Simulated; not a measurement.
## Equation of state of GeAs from a dense series

```xyz
2
Lattice="-1.8575 1.8575 2.9160 1.8575 -1.8575 2.9160 1.8575 1.8575 -2.9160" Properties=species:S:1:pos:R:3 pbc="T T T"
Ge    0.0000    0.0000    0.0000
As    0.0000    0.0000    2.4144
```

Atoms are numbered in the order listed.

The geometry is COD entry 1528444, unchecked; take it as a test cell.

Theory: DFT, LDA, all-electron LAPW, scalar-relativistic.

Sampling and basis: a Γ-centred 14×14×14 k mesh, Fermi–Dirac smearing of 0.05 eV, basis error target 0.5 meV/atom, no spin polarisation.

The cell is scaled evenly. Fractional coordinates are held (clamped ions).

```csv
V (Å³/atom),P (GPa)
18.915,3.49
19.720,-0.23
19.921,-1.03
20.122,-1.78
20.323,-2.49
20.525,-3.17
20.927,-4.40
21.330,-5.51
```

(1) Fit a third-order Birch–Murnaghan curve to the pressures.

(2) Predict the pressure at the withheld volume, 19.317 Å³/atom.

Results:

(1) P = (3B0/2)(y^(7/2) − y^(5/2))[1 + (3/4)(B0′ − 4)(y − 1)] with y = (V0/V)^(2/3) fits within 0.01 GPa for V0 = 19.665 Å³/atom, B0 = 81.9 GPa and B0′ = 4.66.

(2) There y = 1.0120, so the fit gives 1.52 GPa; the run gave 1.52 GPa.

Timing: 9 timed runs behind this (inputs of 2 atoms) took 64 to 72 s of wall time each (median 67 s), on one thread of Intel Xeon 6975P-C (Granite Rapids). Launch command: `dft run input.yaml --threads 1 --pin off --max-ram 3072MiB --backend cpu --events-out ev --progress --plain --runs-dir out`. The hosts were shared, so the times are rough. The program was a development build.
